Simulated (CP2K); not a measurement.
NiO2:

```
Ni O
1.0
     2.79878    0.00000    0.00000
    -1.39939    2.42382    0.00000
     0.00000    0.00000    4.61827
Ni O
1 2
Direct
  0.00000 0.00000 0.50000
  0.33333 0.66667 0.29396
  0.66667 0.33333 0.70604
```

The cell comes from a database or a generator and needn't be the stable form of this composition.

Base run:

| Quantity | Value |
| --- | --- |
| Program | CP2K 2026.2 |
| Functional | PBEsol |
| Potentials or basis | GTH_POTENTIALS Ni GTH-PBE-q18; POTENTIAL_UZH O GTH-PBE-q6; TZVP-MOLOPT-SR-GTH, TZVP-MOLOPT-PBE-GTH basis |
| Density cutoff | 8163 eV |
| k mesh | 11 × 11 × 6 |
| Occupations | gaussian, width 0.05 eV |
| Spin | collinear spin, ferromagnetic start |
| Starting moments | [1.0, 0.0, 0.0] μB |

Its results: pressure -3.0 GPa; largest force 0.234 eV/Å.

Problem. The run is repeated on the same cell with these changes: functional from PBEsol to RPBE. What comes out?

Solution. Pressure 8.6 GPa; largest force 0.383 eV/Å.

RPBE binds less tightly than PBEsol, so the same cell stands under more pressure.

Caveats: the potentials were made for another functional, which shifts forces and pressure; the basis of atomic orbitals isn't converged, which shifts pressures, moduli and gaps.

Wall time of the runs with 3 atoms in the input: PBEsol single point, 4.5 min; RPBE single point, 6.8 min. They ran on one thread of Arm Neoverse V2. Launch command: `OMP_NUM_THREADS=1 cp2k.psmp -i nio2_scf.inp -o nio2_scf.out`. The times give a sense of scale, and aren't a controlled comparison. The hosts were shared with other jobs, which can slow a run.
